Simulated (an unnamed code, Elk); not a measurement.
# KCl: the valence top measured from core levels

```xyz
2
Lattice="3.6340 0.0000 0.0000 0.0000 3.6340 0.0000 0.0000 0.0000 3.6340" Properties=species:S:1:pos:R:3 pbc="T T T"
K     0.0000    0.0000    0.0000
Cl    1.8170    1.8170    1.8170
```

Atoms are numbered in the order listed.

The cell is COD entry 1000050, as deposited and not checked against the literature; nothing was relaxed.

Level of theory: DFT, PBE, all-electron APW+lo, Dirac cores, scalar-relativistic bands (Elk 11.2.3 with local patches).

The runs use a Γ-centred 7×7×7 k mesh, Fermi–Dirac smearing of 0.0136 eV, R·Kmax = 8 on the mean sphere radius, lmax = 10, no spin polarisation; local orbitals for empty d or f shells were added to the species files; the unnamed code's LAPW agrees with Elk's plain run of this crystal within 0.15 eV in the gap (where the two part, Elk's levels and gaps are left out).

The cell is scaled evenly. Fractional coordinates are held (clamped ions).

Sphere radii are held at K 2.40, Cl 2.20 bohr; cores are solved by the Dirac equation on point nuclei.

Only quantities that a quadratic follows smoothly over the whole series are listed; rougher ones are left out.

```tsv
ln(V/Vcell)	K 2p3/2 below the valence top (eV)	Cl 2p3/2 below the valence top (eV)
-0.0619	271.279	181.986
-0.0408	271.315	181.976
-0.0202	271.351	181.967
0.0000	271.388	181.959
0.0100	271.406	181.954
0.0198	271.425	181.950
0.0392	271.462	181.943
0.0583	271.500	181.935
```

(1) Fit the series: how does the valence top move against each core level?

(2) One run, at ln(V/Vcell) = -0.0101, is withheld. Predict its row.

Answers

(1) Least-squares fits y = p0 + p1 x + p2 x² to the rows give K 2p3/2 below the valence top (eV): p1 = 1.84, p2 = 1.4; Cl 2p3/2 below the valence top (eV): p1 = -0.42, p2 = 0.36. Were the core levels fixed on an absolute scale, p1 would be the deformation potential of the valence top; they shift too, and differently on each atom.

(2) The fits give 271.369, 181.963; the run gave 271.369, 181.963.

Wall-clock times with 2 atoms in the input: unnamed code, 4.8 s on one thread (processor not recorded). Some hosts were shared with other jobs. The unnamed code was a development build.
